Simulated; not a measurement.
## BaH4O3: Field gradients at the nuclei

The cell is a Materials Project structure (computed, not necessarily an observed phase), taken as it stands.

```cif
data_BaH4O3
_symmetry_space_group_name_H-M 'P2_1/m'
_symmetry_Int_Tables_number 11
_cell_length_a 6.2650
_cell_length_b 4.1905
_cell_length_c 7.0925
_cell_angle_alpha 90.000
_cell_angle_beta 114.056
_cell_angle_gamma 90.000
loop_
_atom_site_label
_atom_site_type_symbol
_atom_site_symmetry_multiplicity
_atom_site_Wyckoff_symbol
_atom_site_fract_x
_atom_site_fract_y
_atom_site_fract_z
Ba Ba 2 e 0.3640 0.2500 0.7114
H3 H 2 e 0.1195 0.7500 0.8835
H5 H 2 e 0.7512 0.7500 0.8696
H7 H 4 f 0.1727 0.5590 0.3204
O11 O 2 e 0.1176 0.7500 0.3753
O13 O 2 e 0.2852 0.7500 0.9166
O15 O 2 e 0.7021 0.7500 0.7211
```

One atom of each set is listed.

Computed with an electronic-structure code: DFT, PBE, plane waves and PAW, scalar-relativistic, 420 eV cutoff, Γ-centred 4×6×4 k-points, Fermi–Dirac smearing 0.02 eV.

V_zz is the principal component of the electric field gradient with the largest magnitude, η = (V_xx − V_yy)/V_zz and C_Q = eQV_zz/h. ν_Q = 3|C_Q|/[2I(2I − 1)].

¹³⁵Ba: I = 3/2, Q = 153.0 mb; ²H: I = 1, Q = 2.858 mb; ¹⁷O: I = 5/2, Q = -25.58 mb. Quadrupole moments are those of Pyykkö's year-2017 table.

```json
{"site": "Ba", "atoms": "2", "first shell": "9 O at 2.66–3.08 Å", "C_Q (MHz)": "12.8", "η": "0.36", "ν_Q (MHz)": "6.42"}
{"site": "H3", "atoms": "2", "first shell": "1 O at 0.97 Å", "C_Q (MHz)": "0.312", "η": "0.00", "ν_Q (MHz)": "0.468"}
{"site": "H5", "atoms": "2", "first shell": "1 O at 0.97 Å", "C_Q (MHz)": "0.304", "η": "0.01", "ν_Q (MHz)": "0.456"}
{"site": "H7", "atoms": "4", "first shell": "1 O at 1.01 Å; also 1 O at 1.60 Å", "C_Q (MHz)": "0.167", "η": "0.15", "ν_Q (MHz)": "0.251"}
{"site": "O11", "atoms": "2", "first shell": "2 H at 1.01 Å, angle 105°; also 3 Ba at 2.82–3.08 Å", "C_Q (MHz)": "6.38", "η": "0.88", "ν_Q (MHz)": "0.957"}
{"site": "O13", "atoms": "2", "first shell": "1 H at 0.97 Å; also 3 Ba at 2.66–2.71 Å", "C_Q (MHz)": "-7.89", "η": "0.03", "ν_Q (MHz)": "1.18"}
{"site": "O15", "atoms": "2", "first shell": "1 H at 0.97 Å; also 2 H at 1.60 Å, 3 Ba at 2.92–2.96 Å", "C_Q (MHz)": "-7.58", "η": "0.05", "ν_Q (MHz)": "1.14"}
```

At H3, H5 and H7 V_zz points along its bond to O (within 2°) in each case. At O13 and O15 V_zz points along its bond to H (within 2°) in each case.

The largest force is 0.4 eV/Å, so the atoms aren't at the calculated equilibrium and relaxing them would move these values. Without spin–orbit coupling (the program notes it for Ba) the gradients can shift by some per cent, and by up to a factor of two, as the program warns. The lattice is static: at room temperature water may turn and average the couplings of its hydrogen.

Hardware: 1 thread of Intel Xeon Platinum 8375C CPU @ 2.90GHz (Ice Lake) (x86_64; 16 cores open to the job, memory cap 2.5 GiB, no GPU), a shared host with a load of 0.9 a core. Wall time 41 s, CPU time 41 s, peak memory 0.64 GiB.
